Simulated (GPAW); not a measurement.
Crystal: ScF3.

```
Sc F
1.0
     4.01245    0.00000    0.00000
     0.00000    4.01245    0.00000
     0.00000    0.00000    4.01245
Sc F
1 3
Direct
  0.00000 0.00000 0.00000
  0.00000 0.00000 0.50000
  0.50000 0.00000 0.00000
  0.00000 0.50000 0.00000
```

Base run:

* Program: GPAW 26.7.0
* Functional: PBE
* Potentials or basis: JTH PAW 2.0, PBE
* Cutoff: 800 eV
* Basis: pw
* k mesh: 6 × 6 × 6
* Occupations: fermi-dirac, width 0.05 eV
* Spin: no spin polarisation

Its results: band gap on the k mesh 6.34 eV, indirect (least direct gap 6.86 eV).

Problem. After a change of settings the same cell gave: band gap on the k mesh with the derivative discontinuity 11.21 eV. Which change was it?
A. potentials or basis from JTH PAW 2.0, PBE to GPAW PAW data sets (gpaw-data 1.2.1); basis from pw to fd
B. functional from PBE to GLLB-SC; potentials or basis from JTH PAW 2.0, PBE to the program's PAW data sets (release 1.2.1) made for this functional
C. functional from PBE to r4SCAN; potentials or basis from JTH PAW 2.0, PBE to GPAW PAW data sets (gpaw-data 1.2.1)

Solution. B.

Caveats: the program truncates these outside data sets (some runs); the GLLB-SC gap is the Kohn-Sham gap of the path plus the derivative discontinuity (some runs); a model potential gives levels but no total energy (some runs).

Wall time of the runs with 4 atoms in the input: PBE band structure (2 runs), 84 s to 2.9 min each; r4SCAN band structure, 2.7 min; GLLB-SC band structure, 3.7 min. They ran on one thread of various AMD EPYC and Intel Xeon processors. Each time covers all that its run computed. The hosts were shared with other jobs, which can slow a run.
